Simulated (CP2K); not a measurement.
# TaN (P-6m2) in CP2K: a series of runs

One crystal, TaN, is run at these levels: PBEsol, LDA; tasks: band structure.

All numbers are computed with CP2K 2026.2; they aren't measurements. Logs are shortened: lines on timing, memory, paths and dates and some standing lists are left out, and cuts for length are marked.

**1. The crystal as given**

Symmetry: P-6m2, No. 187, hexagonal system. Conventional cell: a = 2.938 Å, b = 2.938 Å, c = 2.883 Å, α = 90.00°, β = 90.00°, γ = 120.00°. Ta (site symmetry -6m2) has 6 N at 2.23 Å as nearest neighbours. Around N (site symmetry -6m2) lie 6 Ta at 2.23 Å.

**2. Band structure, PBEsol**

File tan_bands.inp:

```
&GLOBAL
  PROJECT tan_bands
  RUN_TYPE ENERGY_FORCE
  PRINT_LEVEL LOW
&END GLOBAL
&FORCE_EVAL
  METHOD QS
  STRESS_TENSOR ANALYTICAL
  &DFT
    BASIS_SET_FILE_NAME BASIS_MOLOPT_UZH
    POTENTIAL_FILE_NAME POTENTIAL_UZH
    &MGRID
      CUTOFF 450
      REL_CUTOFF 60
      NGRIDS 5
    &END MGRID
    &QS
      METHOD GPW
      EPS_DEFAULT 1.0E-9
    &END QS
    &KPOINTS
      SCHEME MONKHORST-PACK 10 10 9
      GAMMA_CENTERED T
      SYMMETRY T
      SYMMETRY_BACKEND SPGLIB
    &END KPOINTS
    &SCF
      SCF_GUESS ATOMIC
      EPS_SCF 1.0E-6
      MAX_SCF 100
      ADDED_MOS 13
      CHOLESKY OFF
      EPS_EIGVAL 1.0E-7
      &DIAGONALIZATION ON
        ALGORITHM STANDARD
      &END DIAGONALIZATION
      &MIXING ON
        METHOD BROYDEN_MIXING
        ALPHA 0.4
        BETA 1.5
        NBUFFER 8
      &END MIXING
      &SMEAR ON
        METHOD FERMI_DIRAC
        ELECTRONIC_TEMPERATURE [K] 580.226
      &END SMEAR
    &END SCF
    &XC
      &XC_FUNCTIONAL
        &GGA_X_PBE_SOL
        &END GGA_X_PBE_SOL
        &GGA_C_PBE_SOL
        &END GGA_C_PBE_SOL
      &END XC_FUNCTIONAL
    &END XC
    &PRINT
      &KPOINTS ON
      &END KPOINTS
      &MULLIKEN ON
      &END MULLIKEN
      &MO ON
        ENERGIES T
        OCCUPATION_NUMBERS T
        &EACH
          QS_SCF 0
        &END EACH
        ADD_LAST NUMERIC
      &END MO
      &BAND_STRUCTURE
        FILE_NAME bands.bs
        ADDED_MOS 6
        &KPOINT_SET
          UNITS B_VECTOR
          NPOINTS 6
          SPECIAL_POINT GAMMA 0.00000000 0.00000000 0.00000000
          SPECIAL_POINT M 0.50000000 0.00000000 0.00000000
          SPECIAL_POINT K 0.33333333 0.33333333 0.00000000
          SPECIAL_POINT GAMMA 0.00000000 0.00000000 0.00000000
          SPECIAL_POINT A 0.00000000 0.00000000 0.50000000
          SPECIAL_POINT L 0.50000000 0.00000000 0.50000000
          SPECIAL_POINT H 0.33333333 0.33333333 0.50000000
          SPECIAL_POINT A 0.00000000 0.00000000 0.50000000
        &END KPOINT_SET
        &KPOINT_SET
          UNITS B_VECTOR
          NPOINTS 6
          SPECIAL_POINT L 0.50000000 0.00000000 0.50000000
          SPECIAL_POINT M 0.50000000 0.00000000 0.00000000
        &END KPOINT_SET
        &KPOINT_SET
          UNITS B_VECTOR
          NPOINTS 6
          SPECIAL_POINT K 0.33333333 0.33333333 0.00000000
          SPECIAL_POINT H 0.33333333 0.33333333 0.50000000
        &END KPOINT_SET
      &END BAND_STRUCTURE
    &END PRINT
  &END DFT
  &SUBSYS
    &CELL
      A 2.9380000000 0.0000000000 0.0000000000
      B -1.4690000000 2.5443826363 0.0000000000
      C 0.0000000000 0.0000000000 2.8830000000
      PERIODIC XYZ
    &END CELL
    &COORD
      SCALED
      Ta  0.0000000000 0.0000000000 0.5000000000
      N   0.6666666667 0.3333333333 0.0000000000
    &END COORD
    &KIND Ta
      BASIS_SET TZVP-MOLOPT-PBE-GTH-q13
      POTENTIAL GTH-PBE-q13
    &END KIND
    &KIND N
      BASIS_SET TZVP-MOLOPT-PBE-GTH-q5
      POTENTIAL GTH-PBE-q5
    &END KIND
    &PRINT
      &ATOMIC_COORDINATES ON
      &END ATOMIC_COORDINATES
      &CELL ON
      &END CELL
      &SYMMETRY ON
      &END SYMMETRY
    &END PRINT
  &END SUBSYS
  &PRINT
    &FORCES ON
    &END FORCES
    &STRESS_TENSOR ON
    &END STRESS_TENSOR
  &END PRINT
&END FORCE_EVAL
```

Potentials or basis: POTENTIAL_UZH Ta GTH-PBE-q13, N GTH-PBE-q5; TZVP-MOLOPT-PBE-GTH basis.

Started as:

```bash
$ OMP_NUM_THREADS=1 cp2k.psmp -i tan_bands.inp -o tan_bands.out
```

tan_bands.out:

```text

 CP2K| version string:                                       CP2K version 2026.2
 CP2K| Input file name                                             tan_bands.inp

 GLOBAL| Force Environment number                                              1
 GLOBAL| Basis set file name                                    BASIS_MOLOPT_UZH
 GLOBAL| Potential file name                                       POTENTIAL_UZH
 GLOBAL| MM Potential file name                                     MM_POTENTIAL
 GLOBAL| Coordinate file name                                      __STD_INPUT__
 GLOBAL| Method name                                                        CP2K
 GLOBAL| Project name                                                  tan_bands
 GLOBAL| Run type                                                   ENERGY_FORCE
 GLOBAL| FFT library                                                       FFTW3
[... 6 lines left out ...]
 GLOBAL| Total number of message passing processes                             1
 GLOBAL| Number of threads for this process                                    1
 GLOBAL| CPU model name                                 Intel(R) Xeon(R) 6975P-C

 CELL| Volume [angstrom^3]:                                            21.551567
 CELL| Vector a [angstrom]:       2.938     0.000     0.000   |a| =     2.938000
 CELL| Vector b [angstrom]:      -1.469     2.544     0.000   |b| =     2.938000
 CELL| Vector c [angstrom]:       0.000     0.000     2.883   |c| =     2.883000
 CELL| Angle (b,c), alpha [degree]:                                    90.000000
 CELL| Angle (a,c), beta  [degree]:                                    90.000000
 CELL| Angle (a,b), gamma [degree]:                                   120.000000
 CELL| Numerically orthorhombic:                                              NO
 CELL| Periodicity                                                           XYZ

 CELL_REF| Volume [angstrom^3]:                                        21.551567
 CELL_REF| Vector a [angstrom     2.938     0.000     0.000   |a| =     2.938000
 CELL_REF| Vector b [angstrom    -1.469     2.544     0.000   |b| =     2.938000
 CELL_REF| Vector c [angstrom     0.000     0.000     2.883   |c| =     2.883000
 CELL_REF| Angle (b,c), alpha [degree]:                                90.000000
 CELL_REF| Angle (a,c), beta  [degree]:                                90.000000
 CELL_REF| Angle (a,b), gamma [degree]:                               120.000000
 CELL_REF| Numerically orthorhombic:                                          NO
 CELL_REF| Periodicity                                                       XYZ
[... 10 lines left out ...]

  Total number of            - Atomic kinds:                                   2
                             - Atoms:                                          2
                             - Shell sets:                                     2
                             - Shells:                                        18
                             - Primitive Cartesian functions:                 11
                             - Cartesian basis functions:                     59
                             - Spherical basis functions:                     52

[... 132 lines left out ...]
  Core Hamiltonian energy:                                     25.81291884787570
  Hartree energy:                                              26.89842753473429
  Exchange-correlation energy:                                 -9.35238813705982
  Electronic entropic energy:                                  -0.00001162634440
  Fermi energy:                                                 0.55417558993343

  Total energy:                                               -68.12503485187740
  Total energy (extrapolated to T->0):                        -68.12502903870519

 MO| EIGENVALUES AND OCCUPATION NUMBERS FOR K POINT 1
 MO|
 MO|  Index      Eigenvalue [a.u.]        Eigenvalue [eV]             Occupation
 MO|      1              -1.944095             -52.901523               2.000000
 MO|      2              -0.747839             -20.349742               2.000000
 MO|      3              -0.743152             -20.222205               2.000000
 MO|      4              -0.727700             -19.801728               2.000000
 MO|      5              -0.026596              -0.723725               2.000000
 MO|      6               0.264385               7.194289               2.000000
[... 378 lines left out ...]
 MO|     21               1.577301              42.920538               0.000000
 MO|     22               1.687678              45.924062               0.000000
 MO| Sum:                                                              18.000000
 MO| E(Fermi):            0.554176 a.u.         15.079885 eV
 MO| Band gap:            0.178930 a.u.          4.868924 eV

 [... the levels of further k-points ...]

 !-----------------------------------------------------------------------------!
                     Mulliken Population Analysis

 #  Atom  Element  Kind  Atomic population                           Net charge
       1     Ta       1         12.008825                              0.991175
       2     N        2          5.991175                             -0.991175
 # Total charge                             18.000000                 -0.000000

 !-----------------------------------------------------------------------------!

 KPOINTS| Band Structure Calculation
 KPOINTS| Number of k-point sets                                               3
 KPOINTS| Number of added MOs/bands                                            6
 KPOINTS| Number of k-points in set    1                                      43
 KPOINTS| In units of b-vector [2pi/Bohr]
 KPOINTS| Special point     1       GAMMA     0.000000     0.000000     0.000000
 KPOINTS| Special point     2           M     0.500000     0.000000     0.000000
 KPOINTS| Special point     3           K     0.333333     0.333333     0.000000
 KPOINTS| Special point     4       GAMMA     0.000000     0.000000     0.000000
 KPOINTS| Special point     5           A     0.000000     0.000000     0.500000
 KPOINTS| Special point     6           L     0.500000     0.000000     0.500000
 KPOINTS| Special point     7           H     0.333333     0.333333     0.500000
 KPOINTS| Special point     8           A     0.000000     0.000000     0.500000
 KPOINTS| Number of k-points in set    2                                       7
 KPOINTS| In units of b-vector [2pi/Bohr]
 KPOINTS| Special point     1           L     0.500000     0.000000     0.500000
 KPOINTS| Special point     2           M     0.500000     0.000000     0.000000
 KPOINTS| Number of k-points in set    3                                       7
 KPOINTS| In units of b-vector [2pi/Bohr]
 KPOINTS| Special point     1           K     0.333333     0.333333     0.000000
 KPOINTS| Special point     2           H     0.333333     0.333333     0.500000

 ENERGY| Total FORCE_EVAL ( QS ) energy [hartree]            -68.125034605111267

 FORCES| Atomic forces [hartree/bohr]
 FORCES|   Atom     x               y               z               |f|
 FORCES|      1 -1.90018293E-09  9.50856751E-09 -1.98647214E-14   9.69657420E-09
 FORCES|      2 -2.49329636E-07  1.35351913E-07  2.40887873E-15   2.83699503E-07
 FORCES| Sum    -2.51229819E-07  1.44860481E-07 -1.74558426E-14
 FORCES| Total atomic force                                       2.90001691E-07

 STRESS| Analytical stress tensor [bar]
 STRESS|                        x                   y                   z
 STRESS|      x       -5.72998183123E+04  -1.56233011134E+00  -6.97894050105E-09
 STRESS|      y       -1.56233011134E+00  -5.73193901830E+04  -1.06916780165E-08
 STRESS|      z       -6.97894050105E-09  -1.06916780165E-08  -6.34661754574E+04
 STRESS| 1/3 Trace                                            -5.93617946509E+04
 STRESS| Determinant                                          -2.08447712681E+14

 STRESS| Eigenvectors and eigenvalues of the analytical stress tensor [bar]
 STRESS|                        1                   2                   3
 STRESS| Eigenvalues  -6.34661754574E+04  -5.73195141117E+04  -5.72996943836E+04
 STRESS|      x           0.000000000001      0.079074626665      0.996868699187
 STRESS|      y           0.000000000002      0.996868699187     -0.079074626665
 STRESS|      z           1.000000000000     -0.000000000002     -0.000000000001
```

Wall time 67 s (1 thread of Intel Xeon 6975P-C (Granite Rapids), shared host); peak memory 0.36 GiB.

Results:

| Item | Value |
| --- | --- |
| Free energy | -1853.7765 eV |
| Pressure | -5.9 GPa |
| Band gap on the k mesh | none (metal or under the smearing width) |
| Mulliken charges | Ta +0.99; N -0.99 e |

Levels at the corners of the path, in eV from the Fermi level:
| point | band 6 | band 7 | band 8 | band 9 | band 10 | band 11 | band 12 | band 13 |
| --- | --- | --- | --- | --- | --- | --- | --- | --- |
| Γ | -4.64 | -4.64 | -4.31 | -3.06 | 2.04 | 3.53 | 3.53 | 3.99 |
| M | -8.40 | -5.31 | -3.57 | -3.30 | 2.97 | 4.01 | 5.09 | 5.31 |
| K | -7.69 | -5.83 | -5.30 | 0.04 | 1.00 | 1.47 | 2.36 | 7.54 |
| Γ | -4.64 | -4.64 | -4.31 | -3.06 | 2.04 | 3.53 | 3.53 | 3.99 |
| A | -9.49 | -3.87 | -3.87 | -0.14 | -0.14 | 2.32 | 3.21 | 3.21 |
| L | -7.44 | -6.30 | -5.77 | -0.42 | 4.06 | 5.37 | 6.07 | 7.08 |
| H | -8.34 | -6.66 | -3.95 | -0.42 | 4.43 | 4.97 | 6.71 | 7.55 |
| A | -9.49 | -3.87 | -3.87 | -0.14 | -0.14 | 2.32 | 3.21 | 3.21 |
| L | -7.44 | -6.30 | -5.77 | -0.42 | 4.06 | 5.37 | 6.07 | 7.08 |
| M | -8.40 | -5.31 | -3.57 | -3.30 | 2.97 | 4.01 | 5.09 | 5.31 |
| K | -7.69 | -5.83 | -5.30 | 0.04 | 1.00 | 1.47 | 2.36 | 7.54 |
| H | -8.34 | -6.66 | -3.95 | -0.42 | 4.43 | 4.97 | 6.71 | 7.55 |

Caveat: Mulliken charges move with the basis; the potentials were made for another functional, which shifts forces and pressure; spin-orbit coupling is left out, which moves the levels of the heavy elements; the basis of atomic orbitals isn't converged, which shifts pressures, moduli and gaps.

**3. Band structure, LDA**

tan_bands.inp: that of step 2 with these lines changed.

```diff
@@ -10,3 +10,3 @@
     BASIS_SET_FILE_NAME BASIS_MOLOPT_UZH
-    POTENTIAL_FILE_NAME POTENTIAL_UZH
+    POTENTIAL_FILE_NAME GTH_POTENTIALS
     &MGRID
@@ -49,6 +49,6 @@
       &XC_FUNCTIONAL
-        &GGA_X_PBE_SOL
-        &END GGA_X_PBE_SOL
-        &GGA_C_PBE_SOL
-        &END GGA_C_PBE_SOL
+        &LDA_X
+        &END LDA_X
+        &LDA_C_PW
+        &END LDA_C_PW
       &END XC_FUNCTIONAL
@@ -70,6 +70,6 @@
         FILE_NAME bands.bs
-        ADDED_MOS 6
+        ADDED_MOS 2
         &KPOINT_SET
           UNITS B_VECTOR
-          NPOINTS 6
+          NPOINTS 8
           SPECIAL_POINT GAMMA 0.00000000 0.00000000 0.00000000
@@ -85,3 +85,3 @@
           UNITS B_VECTOR
-          NPOINTS 6
+          NPOINTS 8
           SPECIAL_POINT L 0.50000000 0.00000000 0.50000000
@@ -91,3 +91,3 @@
           UNITS B_VECTOR
-          NPOINTS 6
+          NPOINTS 8
           SPECIAL_POINT K 0.33333333 0.33333333 0.00000000
@@ -106,5 +106,4 @@
     &COORD
-      SCALED
-      Ta  0.0000000000 0.0000000000 0.5000000000
-      N   0.6666666667 0.3333333333 0.0000000000
+      Ta  0.0000000000 0.0000000000 1.4415000000
+      N   1.4690000001 0.8481275453 0.0000000000
     &END COORD
@@ -112,3 +111,3 @@
       BASIS_SET TZVP-MOLOPT-PBE-GTH-q13
-      POTENTIAL GTH-PBE-q13
+      POTENTIAL GTH-PADE-q13
     &END KIND
@@ -116,3 +115,3 @@
       BASIS_SET TZVP-MOLOPT-PBE-GTH-q5
-      POTENTIAL GTH-PBE-q5
+      POTENTIAL GTH-PADE-q5
     &END KIND
@@ -123,4 +122,2 @@
       &END CELL
-      &SYMMETRY ON
-      &END SYMMETRY
     &END PRINT
```

Potentials or basis: GTH_POTENTIALS Ta GTH-PADE-q13, N GTH-PADE-q5; TZVP-MOLOPT-PBE-GTH basis.

Started as:

```bash
$ OMP_NUM_THREADS=1 cp2k.psmp -i tan_bands.inp -o tan_bands.out
```

It took 67 s on 1 thread of Intel Xeon 6975P-C (Granite Rapids), shared host; peak memory 0.36 GiB.

It converged, with:

```
Free energy            : -1865.0366 eV
Pressure               : -85.1 GPa
Band gap on the k mesh : none (metal or under the smearing width)
Mulliken charges       : Ta +1.96; N -1.96 e
```

Stress tensor (GPa, compression positive):
```
-78.70   0.00   0.00
  0.00 -78.74   0.00
  0.00   0.00 -97.91
```

Levels at the corners of the path, in eV from the Fermi level:
| point | band 5 | band 6 | band 7 | band 8 | band 9 | band 10 | band 11 | band 12 | band 13 | band 14 |
| --- | --- | --- | --- | --- | --- | --- | --- | --- | --- | --- |
| Γ | -18.12 | -4.87 | -4.87 | -4.50 | -3.31 | 1.72 | 3.56 | 3.56 | 4.25 | 4.25 |
| M | -15.61 | -8.76 | -5.55 | -3.72 | -3.51 | 3.16 | 4.08 | 5.18 | 5.63 | 7.20 |
| K | -15.16 | -8.11 | -5.97 | -5.54 | -0.03 | 1.03 | 1.45 | 2.47 | 7.82 | 11.71 |
| Γ | -18.12 | -4.87 | -4.87 | -4.50 | -3.31 | 1.72 | 3.56 | 3.56 | 4.25 | 4.25 |
| A | -15.15 | -9.99 | -4.11 | -4.11 | -0.15 | -0.15 | 2.26 | 3.23 | 3.23 | 8.43 |
| L | -15.96 | -7.77 | -6.57 | -6.03 | -0.72 | 4.08 | 5.74 | 6.46 | 7.25 | 9.95 |
| H | -15.91 | -8.62 | -7.04 | -4.17 | -0.41 | 4.67 | 5.11 | 6.97 | 7.57 | 8.85 |
| A | -15.15 | -9.99 | -4.11 | -4.11 | -0.15 | -0.15 | 2.26 | 3.23 | 3.23 | 8.43 |
| L | -15.96 | -7.77 | -6.57 | -6.03 | -0.72 | 4.08 | 5.74 | 6.46 | 7.25 | 9.95 |
| M | -15.61 | -8.76 | -5.55 | -3.72 | -3.51 | 3.16 | 4.08 | 5.18 | 5.63 | 7.20 |
| K | -15.16 | -8.11 | -5.97 | -5.54 | -0.03 | 1.03 | 1.45 | 2.47 | 7.82 | 11.71 |
| H | -15.91 | -8.62 | -7.04 | -4.17 | -0.41 | 4.67 | 5.11 | 6.97 | 7.57 | 8.85 |

Caveat: Mulliken charges move with the basis; the pressure on the cell as given is tens of GPa; spin-orbit coupling is left out, which moves the levels of the heavy elements; the basis of atomic orbitals isn't converged, which shifts pressures, moduli and gaps.
